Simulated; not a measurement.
# Charge transition levels of the P on the Ga site in GaP, term by term

Theory: DFT PBE, scalar-relativistic, plane waves, PAW. Settings: 420 eV cutoff, 2×2×2 k-mesh, shifted by half a step, Gaussian smearing of 0.01 eV, collinear spin in charge +1 alone.

Host crystal, relaxed:

```yaml
crystal:
  lattice:
    - [3.88110, 0.00000, 0.00000]
    - [-1.94055, 3.36113, 0.00000]
    - [0.00000, 0.00000, 6.39383]
  atoms:
    - { symbol: Ga, position: [0.66667, 0.33333, 0.49995] }
    - { symbol: Ga, position: [0.33333, 0.66667, 0.99995] }
    - { symbol: P, position: [0.66667, 0.33333, 0.87405] }
    - { symbol: P, position: [0.33333, 0.66667, 0.37405] }
```

The P on the Ga site was set at (0.667, 0.333, 0.500) of the host cell, in a supercell of 36 sites (751 Å³), relaxed at fixed cell in each charge q, from a start with the atoms near it displaced at random. The host's Kohn–Sham gap is 1.29 eV and its static dielectric constant 12.4 (mean). For each charge: the supercell's free energy over the neutral one with q electrons exchanged at the valence band top, F(q) − F(0) + qE_v; the image-charge term; and the term that aligns the potential far from the defect with the host's.

```
 q F(q) − F(0) + qE_v (eV) image charge (eV) alignment (eV)
+2                   -1.515              0.727          -0.184
+1                   -0.830              0.182          -0.065
 0                    0.000              0.000           0.000
```

Task: Add the terms and find the levels between neighbouring charges, ε(q/q′) = [A(q′) − A(q)]/(q − q′), with and without the two corrections.

Result: A(q): -0.972 eV for +2, -0.714 eV for +1, 0.000 eV for 0.
```
  level corrected (eV over E_v) uncorrected (eV)
(+2/+1)                     0.26              0.69
 (+1/0)                     0.71              0.83
```

As a check, a point charge in a simple cubic cell of this volume has q²αe²/(2εL) = 0.181 q² eV (e² = 14.40 eV Å, α = 2.837, L = 9.09 Å); the shape of the real cell and the anisotropy of ε can change it somewhat. The term grows as q², so it pushes donor levels down and acceptor levels up.

Task: Which of these charges is lowest with the Fermi level at the valence band top, at mid-gap and at the conduction band bottom?

Result: The line A(q) + qE_F that lies lowest gives the charge: +2 at E_F = 0.00 eV, +1 at E_F = 0.64 eV, 0 at E_F = 1.29 eV. Charges beyond those computed could lie lower near the band edges.

Task: The neutral defect forms at 2.55 eV with atoms taken from and returned to the elements. What are the formation energies at those three Fermi levels, and what share of sites would hold the defect at 1200 K with E_F at mid-gap, if the host still stood at that temperature?

Result: E_f = E_f(0) + A(q) + qE_F = 1.58, 2.48, 2.55 eV. In the dilute limit the share is exp(−E_f/k_BT) = exp(−2.478/0.1034) = 3.9×10⁻¹¹, leaving out degeneracy and vibrational entropy. Both elements stand at their elemental potentials, a limit that the host or competing compounds often put out of reach. The small cell and the narrow Kohn–Sham gap leave errors of tenths of an eV or more, which change the share by orders of magnitude.

This wurtzite form isn't the usual stable structure of the compound.

Cost: 6 of the runs behind this (inputs of 4 to 36 atoms) took 5.6 s to 9.2 min of wall time each (median 82 s), on 1 to 4 threads of Arm Neoverse V1 (where recorded). Of these: PBE single point, 12 s on 4 threads; PBE relaxation (3 runs), 2.3 to 9.2 min each on 4 threads. Launch command of the longest: `dft run input.yaml --threads 4 --pin off --max-ram 10240MiB --backend cpu --events-out ev --progress --plain --runs-dir out`. Each time covers all that its run computed. Some machines were shared, so the times are rough. The program was a development build.
